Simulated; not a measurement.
# CdI2 (P-3m1): a single-point run

Aim: a sound single-point run of CdI2 (P-3m1). The structure is shown as the input types it.

Method: DFT PBE, scalar-relativistic, plane waves, PAW.

### 1 Starting point

The structure is trigonal, space group P-3m1 (No. 164). Conventional cell: a = 4.330 Å, b = 4.330 Å, c = 7.815 Å, α = 90.00°, β = 90.00°, γ = 120.00°. Around Cd (site symmetry -3m) lie 6 I at 3.03 Å. Around I (site symmetry 3m) lie 3 Cd at 3.03 Å.

Structure file:

```
Cd I
1.0
     4.32971    0.00000    0.00000
    -2.16486    3.74964    0.00000
     0.00000    0.00000    7.81513
Cd I
1 2
Direct
  0.00000 0.00000 0.00000
  0.33333 0.66667 0.21995
  0.66667 0.33333 0.78005
```

### 2 The run

File input.yaml:

```yaml
crystal:
  lattice:
    - [4.329711835445, 0.0, 0.0]
    - [-2.164855917722, 3.749640440561, 0.0]
    - [0.0, 0.0, 7.8151330911]
  atoms:
    - { symbol: Cd, position: [0.0, 0.0, 0.0] }
    - { symbol: I, position: [0.3333333333333, 0.6666666666667, 0.2199462801] }
    - { symbol: I, position: [0.6666666666667, 0.3333333333333, 0.7800537199] }
basis:
  ecutwfc: 420
  ecutrho_ratio: 4
kpoints:
  mp_grid: { grid: [10, 10, 6] }
hamiltonian:
  xc: pbe
scf:
  occupations: { method: fixed }
  max_iter: 80
output:
  forces: true
  stress: true
```

Command:

```console
> dft run input.yaml --threads 2 --pin off --max-ram 2662MiB --backend cpu --events-out ev --progress --plain --runs-dir out
```

What happens when this is run?

This run ends as converged. Convergence says nothing about whether the input makes sense.

Fixed occupations are right only where a gap separates filled from empty bands at every k-point. This system has one (2.43 eV on the mesh), so they are sound here.

The occupations need no remedy; a run with other occupations serves as a check.
